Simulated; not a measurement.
## Cr3Ge: competing structures

The calculation used an electronic-structure code, DFT PBE, scalar-relativistic, plane waves, PAW. Settings: cutoff 420 eV, Γ-centred meshes no coarser than 0.19 Å⁻¹ for metals and 0.3 Å⁻¹ for insulators (2π included), Gaussian smearing.

These are static lattice energies at zero pressure. Only the structures computed here compete, so a lower one can exist. The k mesh leaves about 4 meV/atom of noise in metals. Magnetic atoms first started from parallel or listed moments, and other orders weren't tried. A dash marks a run without spin. The functional can misorder magnetic and non-magnetic phases.

```tsv
#	started from	space group	atoms	V (Å³/atom)	ΔE (meV/atom)	gap on mesh (eV)	net m per atom / largest site m (μB)
1	database cell	Pm-3n (No. 223)	8	12.0	0	0.00	-
2	Cu3Au (L1_2) type	Pm-3m (No. 221)	4	12.3	269	0.00	-
3	Li3N type	P6/mmm (No. 191)	4	18.2	1105	0.00	0.79 / 3.34
```

The lowest structure: Space group Pm-3n (No. 223), cubic, a = 4.583 Å. Cr has 2 Cr at 2.29 Å, 4 Ge at 2.56 Å and 8 Cr at 2.81 Å; Ge is coordinated by 12 Cr at 2.56 Å. Its energy against the elements is -0.11 eV/atom. Energies over the elements count from the lowest elemental structures computed at the same level, with no empirical corrections.

```cif
data_structure
_symmetry_space_group_name_H-M 'Pm-3n'
_symmetry_Int_Tables_number 223
_cell_length_a 4.5831
_cell_length_b 4.5831
_cell_length_c 4.5831
_cell_angle_alpha 90.000
_cell_angle_beta 90.000
_cell_angle_gamma 90.000
_cell_volume 96.27
loop_
_atom_site_label
_atom_site_type_symbol
_atom_site_symmetry_multiplicity
_atom_site_Wyckoff_symbol
_atom_site_fract_x
_atom_site_fract_y
_atom_site_fract_z
_atom_site_occupancy
Cr1 Cr 6 c 0.25000 0.00000 0.50000 1
Ge1 Ge 2 a 0.00000 0.00000 0.00000 1
```

The second: Space group Pm-3m (No. 221), cubic, a = 3.663 Å. Cr is coordinated by 4 Ge at 2.59 Å and 8 Cr at 2.59 Å; Ge has 12 Cr at 2.59 Å.

Run times: 7 of the runs behind this (inputs of 2 to 8 atoms) took 1.4 s to 4.5 min of wall time each (median 25 s), on one thread of Intel Xeon 6975P-C (Granite Rapids) or Intel Xeon Platinum 8259CL (Skylake/Cascade Lake), where recorded. Launch command of the longest: `dft run input.yaml --threads 1 --pin off --max-ram 2560MiB --backend cpu --events-out ev --progress --plain --runs-dir out`. Some hosts were shared, and the program was a development build.
